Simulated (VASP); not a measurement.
Here is a VASP 6.6.1 calculation.

Contents of INCAR:

```
PREC = Accurate
ENCUT = 520
EDIFF = 1E-6
ISMEAR = -1
SIGMA = 0.0689
LREAL = Auto
LASPH = True
NELM = 100
ALGO = Fast
ISIF = 2
LWAVE = False
LCHARG = False
GGA = PE
NBANDS = 46
```

Contents of KPOINTS:

```
Automatic mesh
0
Gamma
  2 2 2
  0.5 0.5 0.5
```

Contents of POSCAR:

```
MgSe
1.0
   -5.4871003898      5.4871003898      0.0000000000
   -5.4871003898      0.0000000000      5.4871003898
    0.0000000000      5.4871003898      5.4871003898
Mg Se
8 8
Direct
    0.0126036513      0.0190968804     -0.0235784824
    0.5056824740     -0.0030184430      0.0066440374
   -0.0121017469      0.5171566581     -0.0233940498
   -0.0121822083      0.0304395743      0.4765094156
    0.5074821494      0.5243724910     -0.0287039582
    0.4834885115     -0.0112141196      0.5462349487
    0.0097541500      0.4658190699      0.4950337714
    0.4932815709      0.5154696104      0.4748490669
    0.7184775601      0.7757843301      0.7676499792
    0.2123833021      0.7533271138      0.7607895251
    0.7465658014      0.2461399289      0.7480246776
    0.7777618773      0.7539210523      0.2149422129
    0.2347329024      0.2690792760      0.7537381688
    0.2309032841      0.7393111501      0.2646493406
    0.7502784180      0.2578143098      0.2498747795
    0.2697971414      0.2379025181      0.2403023284
```

Potentials or basis: VASP PAW PBE potentials, release 64 (Mg, Se).

Launch:

```console
$ cat potpaw_PBE.64/Mg/POTCAR potpaw_PBE.64/Se/POTCAR > POTCAR
$ mpirun -np 1 vasp_std > vasp.out
```

(1) What does it give for the pressure?

(2) Predict the largest force.

Answers

(1) 2.1 GPa.

(2) 1.559 eV/Å.

Caveat: forces of over 1 eV/Å show positions far from the minimum, so gaps and moduli don't describe the material at rest.

Timing: the PBE single point behind this (16 atoms in its input) took 3.1 min of wall time on one MPI rank of Intel Xeon 6975P-C (Granite Rapids). The host was shared with other jobs.
